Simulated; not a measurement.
Crystal: ScGa3.

```
Ga Sc
1.0
     4.09500    0.00000    0.00000
     0.00000    4.09500    0.00000
     0.00000    0.00000    4.09500
Ga Sc
3 1
Direct
  0.50000 0.50000 0.00000
  0.50000 0.00000 0.50000
  0.00000 0.50000 0.50000
  0.00000 0.00000 0.00000
```

| Quantity | Value |
| --- | --- |
| Program | unnamed code |
| Task | single point |
| Functional | PBEsol |
| Potentials or basis | all-electron LAPW, scalar-relativistic |
| Cutoff | 214 eV (chosen from the basis error) |
| Basis error allowed | 0.001 eV/atom |
| k mesh | 7 × 7 × 7 |
| Occupations | fermi-dirac, width 0.05 eV |
| Spin | no spin polarisation |

On this cell: pressure -2.6 GPa; largest force zero by symmetry; band gap on the k mesh none (metal or under the smearing width).

The same run follows on a disturbed copy (atoms moved at random, drawn with an rms of 0.05 Å):

```
CELL_PARAMETERS angstrom
4.09500 0.00000 0.00000
0.00000 4.09500 0.00000
0.00000 0.00000 4.09500
ATOMIC_POSITIONS crystal
Ga 0.49546 0.49556 0.99479
Ga 0.50972 0.00018 0.50113
Ga 0.00816 0.49737 0.50501
Sc 0.99665 0.99769 0.00826
```

**Question.** What does the disturbed cell give?

**Answer.** The energy (extrapolated to zero smearing) moves by +2.6 meV/atom; pressure -2.5 GPa; largest force 0.222 eV/Å; band gap on the k mesh none (metal or under the smearing width).

Forces on the atoms (eV/Å):
```
Ga   0.074  0.057  0.099
Ga  -0.174 -0.046  0.057
Ga  -0.066  0.026 -0.013
Sc   0.166 -0.037 -0.143
```

Stress tensor (GPa, compression positive):
```
-2.51  0.00 -0.02
 0.00 -2.61  0.01
-0.02  0.01 -2.48
```

Of two timed runs behind this (PBEsol single point; inputs of 4 atoms), the shorter needed 6.2 s of wall time and the longer 94 s, on 2 threads of AMD EPYC 7R43 (Zen 3). Launch command: `dft run input.yaml --threads 2 --pin off --max-ram 8192MiB --backend cpu --events-out ev --progress --plain --runs-dir out`. The hosts were shared, and the program was a development build.
